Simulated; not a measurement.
## Rb2O: input, output and frames of a trajectory

Level of theory: DFT PBEsol, scalar-relativistic, plane waves, PAW. The runs took a 420 eV cutoff, a shifted (0.5, 0.5, 0.0 steps) 2×2×1 mesh and Fermi–Dirac smearing (0.1 eV). The mesh is coarse. No spin polarisation.

18 atoms, starting at 1.04 times the perfect crystal's volume (space group Pnnm, the cell as given, not relaxed at this level); Langevin thermostat at 1200 K (friction 0.02 fs⁻¹), fixed cell; 44 steps of 1 fs. The run is short and not equilibrated.

The calculation finished and met its thresholds.

Command:
```bash
dft run input.yaml --threads 4 --pin off --max-ram 5120MiB --backend cpu --events-out ev --progress --plain --runs-dir out
```

Input:
```yaml
crystal:
  lattice:
    - [0.0, 6.8463591807, 0.0]
    - [4.8595068325, 0.0, 4.8334503787]
    - [4.8595068325, 0.0, -9.6669007574]
  atoms:
    - { symbol: Rb, position: [0.74949252, 0.3353844933, 0.1676922467] }
    - { symbol: Rb, position: [0.74949252, 0.6687178267, 0.8343589133] }
    - { symbol: Rb, position: [0.74949252, 0.00205116, 0.50102558] }
    - { symbol: Rb, position: [0.25050748, 0.3312821733, 0.1656410867] }
    - { symbol: Rb, position: [0.25050748, 0.6646155067, 0.8323077533] }
    - { symbol: Rb, position: [0.25050748, 0.99794884, 0.49897442] }
    - { symbol: Rb, position: [0.24949252, 0.8312821733, 0.1656410867] }
    - { symbol: Rb, position: [0.24949252, 0.1646155067, 0.8323077533] }
    - { symbol: Rb, position: [0.24949252, 0.49794884, 0.49897442] }
    - { symbol: Rb, position: [0.75050748, 0.1687178267, 0.8343589133] }
    - { symbol: Rb, position: [0.75050748, 0.50205116, 0.50102558] }
    - { symbol: Rb, position: [0.75050748, 0.8353844933, 0.1676922467] }
    - { symbol: O, position: [0.0, 0.0, 0.0] }
    - { symbol: O, position: [0.0, 0.3333333333, 0.6666666667] }
    - { symbol: O, position: [0.0, 0.6666666667, 0.3333333333] }
    - { symbol: O, position: [0.5, 0.5, 0.0] }
    - { symbol: O, position: [0.5, 0.8333333333, 0.6666666667] }
    - { symbol: O, position: [0.5, 0.1666666667, 0.3333333333] }
basis:
  ecutwfc: 420
kpoints:
  mp_grid: { grid: [2, 2, 1], shift: [0.5, 0.5, 0.0] }
hamiltonian:
  xc: pbesol
scf:
  occupations: { method: fermi_dirac, width: 0.1034 }
  lower_state_search: "off"
  convergence: { dr2_threshold: 1.0e-07 }
output:
  forces: true
  stress: true
md:
  timestep: 1.0
  n_steps: 44
  ensemble: nvt_langevin
  temperature: 1200.0
  initial_velocities: maxwell_boltzmann
  seed: 85491
  friction: 0.02
```

Output (its end):
```
...
SCF converged after 8 iterations
Free energy (F): -41969.339244 eV
Harris-Foulkes:  -41969.339244 eV  (|F-HF|=2.48e-8)
Internal energy: -41969.338483 eV  (E = F + TS)
E sigma→0 (E₀):  -41969.338864 eV
Entropy (-TS):   -0.000760 eV (-0.042 meV/atom)
Fermi energy:    6.507526 eV
--- Per-component energies (eV) ---
  E_band       = -818.964606
  E_kinetic    = 3361.055915
  E_local      = -8616.825868  (includes V_loc(G=0)·N_el)
  E_nonlocal   = 2385.832955
  E_hartree    = 2462.251960
  E_xc         = -1998.383956
  E_vxc        = -2209.967699  (∫ρ·V_xc dr)
  E_paw        = -31738.904838  (= ΣΔE_a)
  E_vpaw       = -663.581323  (= ΣTr[D̂ρ^β])
  E_aug_tail   = 0.014051  (compensation charges beyond the density's cutoff)
  E_ewald      = -7826.074479
  E_core_change = 1.695776  (= ΣΔE_core)
  E_smearing   = -0.000760  (= −TS)
  E_closure    = 0.000000  (closes the sum)
  Σ components = -41969.339244   (vs F -41969.339244, Δ=0.00e0)
--- Forces (eV/Å), atoms counted from 1 ---
  atom   1  Rb     0.13888400    -0.73707055    -0.26082939
  atom   2  Rb     0.30918587    -0.57860402     0.07207343
  atom   3  Rb     0.25053243    -0.93316243     0.53830969
  atom   4  Rb     0.63480263     1.11904922    -0.14551983
  atom   5  Rb     0.14912940     0.60053737     0.31745099
  atom   6  Rb    -0.13883497     0.83173440    -0.02820146
  atom   7  Rb     0.20902186     0.55216016     0.03851694
  atom   8  Rb    -0.01763715     0.30594845    -0.27546378
  atom   9  Rb     0.07782872     0.64936063     0.01821561
  atom  10  Rb    -0.02111653    -0.34318722    -0.19503466
  atom  11  Rb    -0.70435780    -0.96856203    -0.59027711
  atom  12  Rb     0.42916867    -0.48790113    -0.13673845
  atom  13  O     -1.35821691    -0.55355349     0.08124088
  atom  14  O      0.21729386     0.05499426    -0.94567654
  atom  15  O      0.12662168     0.35862367     1.48859549
  atom  16  O     -0.22932856    -0.07529612     0.35009550
  atom  17  O      0.26888875     0.18762623    -0.30211149
  atom  18  O     -0.34184902     0.01733940    -0.02465994
  max |Σ_I F_I| component: 3.68e-5 eV/Å
--- Stress (GPa, compression-positive) ---
       -0.474744       0.306806      -0.023609
        0.306806       0.161228       0.121090
       -0.023609       0.121090      -0.085798
  P = ⅓ Tr σ = -0.1331 GPa (-1.331 kbar)
--- MD trajectory: 44 steps, t = 0.0 → 44.0 fs ---
  final state: T = 914.9 K   F+E_penalty+E_count = -41969.33924395 eV   E_kin = 2.128709 eV
```

Frames along the run (Å, eV/Å; dE is the potential energy from the first frame):

```xyz
18
Lattice="0.000 6.846 0.000 4.860 0.000 4.833 4.860 0.000 -9.667" Properties=species:S:1:pos:R:3:forces:R:3 pbc="T T T" time_fs=0.00 dE_eV=0.0000 T_K=1133
Rb    2.445    5.131    0.000   -0.004    0.016    0.000
Rb    7.304    5.131   -4.833   -0.004    0.016    0.000
Rb    2.445    5.131   -4.833   -0.004    0.016    0.000
Rb    2.415    1.715    0.000    0.004   -0.016    0.000
Rb    7.274    1.715   -4.833    0.004   -0.016    0.000
Rb    7.274    1.715    0.000    0.004   -0.016    0.000
Rb    4.845    1.708    2.417    0.004    0.016    0.000
Rb    4.845    1.708   -7.250    0.004    0.016    0.000
Rb    4.845    1.708   -2.417    0.004    0.016    0.000
Rb    4.874    5.138   -7.250   -0.004   -0.016    0.000
Rb    4.874    5.138   -2.417   -0.004   -0.016    0.000
Rb    4.874    5.138    2.417   -0.004   -0.016    0.000
O     0.000    0.000    0.000    0.000    0.000    0.000
O     4.860    0.000   -4.833    0.000    0.000    0.000
O     4.860    0.000    0.000    0.000    0.000    0.000
O     2.430    3.423    2.417    0.000    0.000    0.000
O     7.289    3.423   -2.417    0.000    0.000    0.000
O     2.430    3.423   -2.417    0.000    0.000    0.000
18
Lattice="0.000 6.846 0.000 4.860 0.000 4.833 4.860 0.000 -9.667" Properties=species:S:1:pos:R:3:forces:R:3 pbc="T T T" time_fs=4.00 dE_eV=0.0213 T_K=1215
Rb    2.439    5.157    0.010    0.023   -0.080   -0.066
Rb    7.295    5.150   -4.827    0.033   -0.020    0.014
Rb    2.444    5.162   -4.854   -0.009   -0.080    0.070
Rb    2.415    1.692    0.002    0.016    0.070   -0.034
Rb    7.277    1.719   -4.845   -0.007    0.021    0.067
Rb    7.263    1.707    0.008    0.005    0.054   -0.039
Rb    4.838    1.711    2.417    0.035    0.027   -0.004
Rb    4.845    1.692   -7.243   -0.030    0.055    0.008
Rb    4.823    1.690   -2.429    0.038    0.059    0.014
Rb    4.884    5.134   -7.239   -0.011   -0.053   -0.017
Rb    4.895    5.140   -2.418   -0.093   -0.082    0.014
Rb    4.860    5.138    2.421    0.049   -0.035   -0.022
O     0.028    0.008   -0.015   -0.059   -0.009    0.017
O     4.839    0.033   -4.816    0.052   -0.076   -0.081
O     4.810   -0.047   -0.046    0.031    0.052    0.097
O     2.450    3.453    2.455   -0.022   -0.015    0.005
O     7.306    3.365   -2.387    0.040    0.102   -0.067
O     2.466    3.413   -2.437   -0.092    0.008    0.024
18
Lattice="0.000 6.846 0.000 4.860 0.000 4.833 4.860 0.000 -9.667" Properties=species:S:1:pos:R:3:forces:R:3 pbc="T T T" time_fs=8.00 dE_eV=0.0899 T_K=1155
Rb    2.430    5.186    0.014    0.044   -0.184   -0.124
Rb    7.283    5.161   -4.821    0.086   -0.047    0.022
Rb    2.440    5.200   -4.878   -0.014   -0.198    0.145
Rb    2.416    1.675    0.001    0.030    0.159   -0.071
Rb    7.283    1.722   -4.853   -0.030    0.051    0.112
Rb    7.254    1.691    0.022   -0.003    0.155   -0.081
Rb    4.828    1.707    2.413    0.074    0.050   -0.005
Rb    4.840    1.681   -7.244   -0.039    0.088    0.025
Rb    4.800    1.669   -2.441    0.076    0.114    0.047
Rb    4.896    5.134   -7.221   -0.008   -0.092   -0.059
Rb    4.917    5.138   -2.422   -0.195   -0.146    0.028
Rb    4.842    5.135    2.420    0.108   -0.053   -0.044
O     0.079    0.013   -0.024   -0.185   -0.015    0.033
O     4.822    0.063   -4.794    0.109   -0.164   -0.178
O     4.763   -0.071   -0.096    0.098    0.073    0.194
O     2.472    3.480    2.470   -0.058   -0.022    0.066
O     7.320    3.312   -2.367    0.080    0.198   -0.130
O     2.493    3.400   -2.457   -0.173    0.032    0.020
18
Lattice="0.000 6.846 0.000 4.860 0.000 4.833 4.860 0.000 -9.667" Properties=species:S:1:pos:R:3:forces:R:3 pbc="T T T" time_fs=12.00 dE_eV=0.2045 T_K=1200
Rb    2.422    5.211    0.019    0.069   -0.300   -0.167
Rb    7.277    5.173   -4.811    0.116   -0.077    0.029
Rb    2.428    5.242   -4.904    0.003   -0.326    0.217
Rb    2.420    1.653   -0.003    0.055    0.264   -0.099
Rb    7.289    1.721   -4.870   -0.054    0.088    0.167
Rb    7.257    1.675    0.026   -0.025    0.267   -0.100
Rb    4.827    1.704    2.405    0.114    0.083   -0.014
Rb    4.835    1.675   -7.248   -0.036    0.115    0.036
Rb    4.778    1.644   -2.452    0.119    0.178    0.096
Rb    4.907    5.135   -7.204    0.000   -0.126   -0.080
Rb    4.940    5.132   -2.427   -0.296   -0.210    0.028
Rb    4.829    5.135    2.421    0.151   -0.074   -0.065
O     0.140    0.027   -0.025   -0.340   -0.028    0.034
O     4.819    0.073   -4.748    0.164   -0.227   -0.325
O     4.721   -0.089   -0.142    0.174    0.079    0.294
O     2.481    3.508    2.479   -0.078   -0.032    0.135
O     7.336    3.280   -2.338    0.124    0.259   -0.209
O     2.512    3.372   -2.484   -0.259    0.068    0.022
18
Lattice="0.000 6.846 0.000 4.860 0.000 4.833 4.860 0.000 -9.667" Properties=species:S:1:pos:R:3:forces:R:3 pbc="T T T" time_fs=16.00 dE_eV=0.3498 T_K=908
Rb    2.423    5.229    0.017    0.096   -0.378   -0.198
Rb    7.263    5.186   -4.809    0.149   -0.106    0.057
Rb    2.417    5.283   -4.927    0.016   -0.449    0.277
Rb    2.429    1.638   -0.008    0.086    0.362   -0.136
Rb    7.296    1.720   -4.892   -0.062    0.130    0.225
Rb    7.261    1.661    0.024   -0.051    0.381   -0.099
Rb    4.827    1.697    2.393    0.167    0.112   -0.024
Rb    4.832    1.670   -7.247   -0.052    0.141    0.022
Rb    4.766    1.625   -2.460    0.144    0.260    0.140
Rb    4.920    5.132   -7.188   -0.016   -0.149   -0.111
Rb    4.962    5.131   -2.429   -0.380   -0.276    0.015
Rb    4.822    5.129    2.429    0.197   -0.081   -0.094
O     0.195    0.058   -0.041   -0.489   -0.064    0.065
O     4.816    0.074   -4.702    0.232   -0.271   -0.507
O     4.701   -0.092   -0.196    0.212    0.065    0.411
O     2.498    3.536    2.482   -0.128   -0.050    0.199
O     7.334    3.277   -2.313    0.212    0.273   -0.290
O     2.523    3.347   -2.517   -0.335    0.100    0.048
18
Lattice="0.000 6.846 0.000 4.860 0.000 4.833 4.860 0.000 -9.667" Properties=species:S:1:pos:R:3:forces:R:3 pbc="T T T" time_fs=20.00 dE_eV=0.5099 T_K=1042
Rb    2.426    5.242    0.012    0.117   -0.436   -0.226
Rb    7.255    5.204   -4.802    0.160   -0.145    0.089
Rb    2.406    5.319   -4.947    0.022   -0.552    0.325
Rb    2.436    1.623   -0.014    0.134    0.467   -0.164
Rb    7.303    1.718   -4.914   -0.069    0.185    0.254
Rb    7.262    1.652    0.024   -0.064    0.480   -0.097
Rb    4.829    1.686    2.376    0.209    0.153   -0.027
Rb    4.820    1.658   -7.244   -0.058    0.178    0.004
Rb    4.761    1.613   -2.464    0.155    0.337    0.159
Rb    4.934    5.126   -7.171   -0.032   -0.175   -0.132
Rb    4.978    5.132   -2.433   -0.446   -0.340   -0.016
Rb    4.805    5.125    2.442    0.261   -0.094   -0.128
O     0.240    0.098   -0.058   -0.634   -0.130    0.098
O     4.815    0.077   -4.671    0.295   -0.299   -0.666
O     4.696   -0.098   -0.255    0.220    0.058    0.540
O     2.515    3.559    2.476   -0.183   -0.064    0.262
O     7.321    3.297   -2.291    0.310    0.255   -0.353
O     2.525    3.319   -2.542   -0.398    0.122    0.078
18
Lattice="0.000 6.846 0.000 4.860 0.000 4.833 4.860 0.000 -9.667" Properties=species:S:1:pos:R:3:forces:R:3 pbc="T T T" time_fs=24.00 dE_eV=0.7102 T_K=988
Rb    2.429    5.254    0.002    0.150   -0.489   -0.249
Rb    7.245    5.228   -4.794    0.180   -0.203    0.111
Rb    2.394    5.352   -4.968    0.042   -0.640    0.370
Rb    2.440    1.611   -0.019    0.223    0.587   -0.195
Rb    7.303    1.712   -4.937   -0.063    0.256    0.277
Rb    7.263    1.648    0.018   -0.062    0.561   -0.069
Rb    4.833    1.667    2.363    0.249    0.218   -0.029
Rb    4.809    1.641   -7.245   -0.063    0.229   -0.011
Rb    4.765    1.601   -2.468    0.138    0.446    0.171
Rb    4.947    5.123   -7.156   -0.045   -0.222   -0.148
Rb    4.998    5.132   -2.438   -0.515   -0.420   -0.056
Rb    4.788    5.122    2.452    0.314   -0.136   -0.147
O     0.285    0.134   -0.068   -0.796   -0.220    0.117
O     4.825    0.076   -4.634    0.337   -0.336   -0.846
O     4.702   -0.097   -0.333    0.206    0.026    0.716
O     2.529    3.574    2.480   -0.229   -0.061    0.303
O     7.321    3.312   -2.260    0.389    0.256   -0.412
O     2.514    3.284   -2.551   -0.456    0.148    0.099
18
Lattice="0.000 6.846 0.000 4.860 0.000 4.833 4.860 0.000 -9.667" Properties=species:S:1:pos:R:3:forces:R:3 pbc="T T T" time_fs=28.00 dE_eV=0.9313 T_K=1052
Rb    2.437    5.269   -0.006    0.177   -0.565   -0.257
Rb    7.238    5.254   -4.781    0.206   -0.279    0.110
Rb    2.388    5.379   -4.989    0.055   -0.712    0.419
Rb    2.434    1.595   -0.021    0.357    0.740   -0.209
Rb    7.295    1.700   -4.955   -0.033    0.343    0.285
Rb    7.265    1.647    0.011   -0.062    0.627   -0.031
Rb    4.840    1.645    2.351    0.266    0.290   -0.020
Rb    4.797    1.622   -7.244   -0.060    0.278   -0.040
Rb    4.765    1.593   -2.470    0.118    0.557    0.172
Rb    4.954    5.120   -7.140   -0.028   -0.279   -0.171
Rb    5.019    5.133   -2.441   -0.575   -0.526   -0.107
Rb    4.778    5.121    2.470    0.363   -0.185   -0.162
O     0.324    0.163   -0.068   -0.987   -0.321    0.130
O     4.836    0.059   -4.591    0.355   -0.334   -1.013
O     4.718   -0.103   -0.409    0.197    0.030    0.900
O     2.550    3.590    2.474   -0.287   -0.070    0.356
O     7.340    3.313   -2.239    0.430    0.260   -0.442
O     2.491    3.255   -2.536   -0.493    0.146    0.080
18
Lattice="0.000 6.846 0.000 4.860 0.000 4.833 4.860 0.000 -9.667" Properties=species:S:1:pos:R:3:forces:R:3 pbc="T T T" time_fs=32.00 dE_eV=1.1289 T_K=976
Rb    2.446    5.275   -0.014    0.199   -0.618   -0.256
Rb    7.238    5.275   -4.770    0.216   -0.354    0.114
Rb    2.382    5.405   -5.007    0.082   -0.779    0.461
Rb    2.431    1.582   -0.016    0.448    0.859   -0.235
Rb    7.283    1.684   -4.979    0.010    0.419    0.305
Rb    7.264    1.648    0.004   -0.068    0.688   -0.009
Rb    4.840    1.625    2.333    0.290    0.363    0.020
Rb    4.785    1.611   -7.237   -0.062    0.291   -0.087
Rb    4.757    1.591   -2.479    0.098    0.657    0.144
Rb    4.959    5.110   -7.128   -0.011   -0.302   -0.179
Rb    5.041    5.136   -2.440   -0.612   -0.657   -0.212
Rb    4.771    5.123    2.497    0.398   -0.252   -0.174
O     0.357    0.177   -0.065   -1.139   -0.397    0.127
O     4.847    0.030   -4.563    0.344   -0.279   -1.120
O     4.730   -0.107   -0.489    0.181    0.077    1.113
O     2.562    3.600    2.489   -0.316   -0.084    0.364
O     7.368    3.317   -2.225    0.437    0.250   -0.437
O     2.442    3.236   -2.519   -0.496    0.119    0.061
18
Lattice="0.000 6.846 0.000 4.860 0.000 4.833 4.860 0.000 -9.667" Properties=species:S:1:pos:R:3:forces:R:3 pbc="T T T" time_fs=36.00 dE_eV=1.2777 T_K=865
Rb    2.455    5.280   -0.023    0.203   -0.664   -0.244
Rb    7.239    5.292   -4.755    0.227   -0.423    0.108
Rb    2.374    5.427   -5.020    0.131   -0.846    0.486
Rb    2.423    1.571   -0.020    0.525    0.950   -0.222
Rb    7.271    1.670   -5.005    0.057    0.477    0.320
Rb    7.265    1.649   -0.003   -0.089    0.745   -0.002
Rb    4.849    1.606    2.323    0.277    0.422    0.043
Rb    4.773    1.610   -7.226   -0.050    0.283   -0.150
Rb    4.749    1.593   -2.496    0.089    0.704    0.112
Rb    4.967    5.102   -7.121   -0.006   -0.304   -0.180
Rb    5.065    5.142   -2.437   -0.635   -0.810   -0.352
Rb    4.762    5.125    2.521    0.395   -0.329   -0.176
O     0.376    0.180   -0.057   -1.234   -0.456    0.105
O     4.858   -0.009   -4.552    0.310   -0.179   -1.145
O     4.742   -0.115   -0.556    0.156    0.180    1.309
O     2.550    3.598    2.501   -0.286   -0.077    0.358
O     7.393    3.320   -2.221    0.411    0.236   -0.405
O     2.387    3.213   -2.499   -0.482    0.092    0.037
18
Lattice="0.000 6.846 0.000 4.860 0.000 4.833 4.860 0.000 -9.667" Properties=species:S:1:pos:R:3:forces:R:3 pbc="T T T" time_fs=40.00 dE_eV=1.3871 T_K=891
Rb    2.468    5.280   -0.026    0.180   -0.687   -0.251
Rb    7.237    5.310   -4.739    0.262   -0.500    0.099
Rb    2.368    5.447   -5.023    0.197   -0.904    0.507
Rb    2.417    1.563   -0.027    0.585    1.022   -0.192
Rb    7.255    1.657   -5.033    0.106    0.538    0.329
Rb    7.269    1.653   -0.003   -0.111    0.797   -0.011
Rb    4.858    1.585    2.322    0.252    0.481    0.052
Rb    4.758    1.605   -7.215   -0.038    0.292   -0.216
Rb    4.745    1.597   -2.508    0.081    0.703    0.056
Rb    4.980    5.101   -7.114   -0.022   -0.317   -0.185
Rb    5.092    5.142   -2.428   -0.664   -0.927   -0.488
Rb    4.746    5.128    2.536    0.401   -0.408   -0.156
O     0.390    0.180   -0.046   -1.295   -0.508    0.075
O     4.873   -0.048   -4.561    0.263   -0.053   -1.078
O     4.760   -0.116   -0.605    0.122    0.280    1.458
O     2.529    3.592    2.511   -0.233   -0.071    0.343
O     7.419    3.332   -2.218    0.354    0.207   -0.356
O     2.333    3.206   -2.480   -0.440    0.055    0.013
18
Lattice="0.000 6.846 0.000 4.860 0.000 4.833 4.860 0.000 -9.667" Properties=species:S:1:pos:R:3:forces:R:3 pbc="T T T" time_fs=44.00 dE_eV=1.4728 T_K=915
Rb    2.477    5.283   -0.023    0.139   -0.737   -0.261
Rb    7.234    5.325   -4.720    0.309   -0.579    0.072
Rb    2.362    5.464   -5.025    0.251   -0.933    0.538
Rb    2.413    1.547   -0.043    0.635    1.119   -0.146
Rb    7.246    1.640   -5.063    0.149    0.601    0.317
Rb    7.272    1.663    0.002   -0.139    0.832   -0.028
Rb    4.868    1.558    2.324    0.209    0.552    0.039
Rb    4.744    1.602   -7.208   -0.018    0.306   -0.275
Rb    4.743    1.608   -2.520    0.078    0.649    0.018
Rb    4.988    5.108   -7.107   -0.021   -0.343   -0.195
Rb    5.116    5.142   -2.418   -0.704   -0.969   -0.590
Rb    4.724    5.133    2.548    0.429   -0.488   -0.137
O     0.398    0.178   -0.047   -1.358   -0.554    0.081
O     4.883   -0.077   -4.585    0.217    0.055   -0.946
O     4.765   -0.111   -0.636    0.127    0.359    1.489
O     2.522    3.586    2.512   -0.229   -0.075    0.350
O     7.451    3.350   -2.218    0.269    0.188   -0.302
O     2.267    3.209   -2.464   -0.342    0.017   -0.025
```

Wall time of the runs with 18 atoms in the input: PBEsol single point, 2.2 s; PBEsol dynamics run, 83 s. They ran on 4 threads (processor not recorded). The times give a sense of scale, and aren't a controlled comparison. The program was a development build.
